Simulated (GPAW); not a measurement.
ZrPbO3:

```
Pb Zr O
1.0
     4.20893    0.00000    0.00000
     0.00000    4.20893    0.00000
     0.00000    0.00000    4.20893
Pb Zr O
1 1 3
Direct
  0.50000 0.50000 0.50000
  0.00000 0.00000 0.00000
  0.00000 0.50000 0.00000
  0.00000 0.00000 0.50000
  0.50000 0.00000 0.00000
```

The cell is a database's computed one.

Base run:

- Program: GPAW 26.7.0
- Functional: r2SCAN
- Potentials or basis: GPAW PAW data sets (gpaw-data 1.2.1)
- Cutoff: 800 eV
- Basis: pw
- k mesh: 6 × 6 × 6
- Occupations: fermi-dirac, width 0.05 eV
- Spin: no spin polarisation

Its results: band gap on the k mesh 2.72 eV, indirect (least direct gap 2.82 eV); pressure -6.4 GPa.

The run is repeated on the same cell with these changes: functional from r2SCAN to LDA; potentials or basis from GPAW PAW data sets (gpaw-data 1.2.1) to the program's PAW data sets (release 1.2.1) made for this functional. What comes out?

Band gap on the k mesh 2.15 eV, indirect (least direct gap 2.29 eV); pressure -12.6 GPa.

Caveats: spin-orbit coupling is left out, which as a rule narrows the gap of such compounds by several tenths of an eV; the PAW data sets were made with another functional, which shifts forces and pressure a little (some runs).

Not every run made on this cell is shown here.

Wall times with 5 atoms in the input: LDA band structure, 6 min on one thread of AMD EPYC 7R43 (Zen 3); r2SCAN band structure, 11 min on one thread of Intel Xeon Platinum 8259CL (Skylake/Cascade Lake). The times give a sense of scale, and aren't a controlled comparison. The hosts were shared, so the times are rough.
